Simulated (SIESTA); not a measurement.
Runs of SIESTA 5.4.2 on NbC (Niobocarbide). The structure is cubic, space group Fm-3m (No. 225). The conventional cell has a = 4.469 Å, b = 4.469 Å, c = 4.469 Å, α = 90.00°, β = 90.00°, γ = 90.00°. Nb (site symmetry m-3m) has 6 C at 2.23 Å as nearest neighbours. C (site symmetry m-3m) has 6 Nb at 2.23 Å as nearest neighbours. 

```tsv
potentials or basis	gap on the mesh (eV)	pressure (GPa)
PseudoDojo 0.4 standard (PBE files), DZP (energy shift 0.003 Ry; two zetas on semicore shells)	none	7.6
PseudoDojo 0.4 stringent (PBE files), DZP (energy shift 0.003 Ry; two zetas on semicore shells)	none	7.6
PseudoDojo 0.5 standard (PBE files), DZP (energy shift 0.003 Ry; two zetas on semicore shells)	none	7.6
SPMS 1.0 (PBE files) or PseudoDojo by element, DZP (energy shift 0.003 Ry; two zetas on semicore shells)	none	7.9
SG15 1.2 (PBE files) or PseudoDojo by element, DZP (energy shift 0.003 Ry; two zetas on semicore shells)	none	(a)
unnamed code (PBE files), DZP (energy shift 0.003 Ry; two zetas on semicore shells)	none	7.0
```

Alike in all rows: task band structure; level PBE; no spin polarisation; cell as given; k mesh 10 × 10 × 10; smearing fermi-dirac 0.05 eV; grid cutoff 800 Ry; energy shift 0.003 Ry.

Task: Fill in the values left out.

Result: (a) 7.1.

Caveats: the basis of atomic orbitals isn't converged, which shifts pressures, moduli and gaps.

A k mesh can miss the band edges, and the runs leave out spin-orbit coupling on Nb.

A gap of «none» marks a metal or a gap under the smearing width.

Run times: 6 timed runs behind this (PBE band structure; inputs of 2 atoms) took 56 to 72 s of wall time each (median 72 s), on one thread of Intel Xeon 6975P-C (Granite Rapids). The hosts were shared, so the times are rough.
